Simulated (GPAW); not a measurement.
ZrC:

```xyz
2
Lattice="0.0000 2.3650 2.3650 2.3650 0.0000 2.3650 2.3650 2.3650 0.0000" Properties=species:S:1:pos:R:3 pbc="T T T"
Zr    2.3650    2.3650    2.3650
C     0.0000    0.0000    0.0000
```

| Item | Value |
| --- | --- |
| Program | GPAW 26.7.0 |
| Task | relaxation of cell and atoms |
| Functional | revPBE |
| Dispersion | D3(BJ) |
| Potentials or basis | the program's PAW data sets (release 1.2.1) made for this functional |
| Cutoff | 800 eV |
| Basis | pw |
| k mesh | 10 × 10 × 10 |
| Occupations | fermi-dirac, width 0.05 eV |
| Spin | no spin polarisation |

At the start: pressure -10.6 GPa; volume 13.23 Å³/atom.

**Question.** Where does the relaxation end?

**Answer.** Over 4 steps the energy falls by 21.5 meV/atom and the volume is 12.59 Å³/atom (-4.8 %); space group Fm-3m (No. 225, to 0.05 Å).

Step by step:
```tsv
step	energy change (eV)	largest force (eV/Å)	pressure (GPa)	volume (Å³)
1	0.0000	0.0000	-10.60	26.46
2	-0.0264	0.0000	-6.86	25.96
3	-0.0429	0.0000	0.39	25.13
4	-0.0430	0.0000	-0.01	25.17
```

Final structure:
```
Zr C
1.0
     0.00000    2.32616    2.32616
     2.32616    0.00000    2.32616
     2.32616    2.32616    0.00000
Zr C
1 1
Direct
  0.50000 0.50000 0.50000
  0.00000 0.00000 0.00000
```

Caveat: the real-space grid changes only in steps as the cell moves; pairwise dispersion overbinds metals, which lowers pressure and volume.

The revPBE+D3(BJ) cell relaxation behind this (2 atoms in its input) took 74 s on one thread of Arm Neoverse V2. The host was shared with other jobs.
